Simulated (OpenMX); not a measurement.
## TePb: equation of state with PBE

The system is TePb.

```
Pb Te
1.0
     0.00000    3.23100    3.23100
     3.23100    0.00000    3.23100
     3.23100    3.23100    0.00000
Pb Te
1 1
Cartesian
  0.0000 0.0000 0.0000
  3.2310 3.2310 3.2310
```

```
Program                           : OpenMX 3.8.5
Task                              : equation of state
Functional                        : PBE
Potentials or basis               : OpenMX 2013 PBE set, Pb8.0-s3p2d2f1, Te7.0-s3p2d2f1, fixed grid of 36 × 36 × 36 points
k mesh                            : 7 × 7 × 7
Occupations                       : fermi-dirac, width 0.05 eV
Spin                              : no spin polarisation
Mixing scheme                     : rmm-diisk
SCF threshold                     : 1e-08 Ha
Solver                            : band
Grid points, held for all volumes : 36 × 36 × 36
```

```yaml
Equilibrium_volume: "36.24 Å³/atom (rough: see the caveat)"
Bulk_modulus: 36 GPa (rough)
```

Energy against volume, from the lowest point:
```
volume (Å³/atom)  energy (meV/atom)
          31.706              80.98
          32.380              56.19
          33.055              36.34
          33.730              21.35
          34.404              10.77
          35.079               3.63
          35.753               0.00
```

Caveat: the minimum lies near or beyond the end of the volumes run; the real-space grid is coarse for these elements, which adds noise of up to some 20 meV/atom to energies and shifts forces, pressures and volumes; volumes in these bases differ from converged ones by about 1 %, for some elements by several; the basis of atomic orbitals isn't converged, which shifts pressures, moduli and gaps. The run has no spin-orbit coupling, so splittings on Pb, Te are missing.
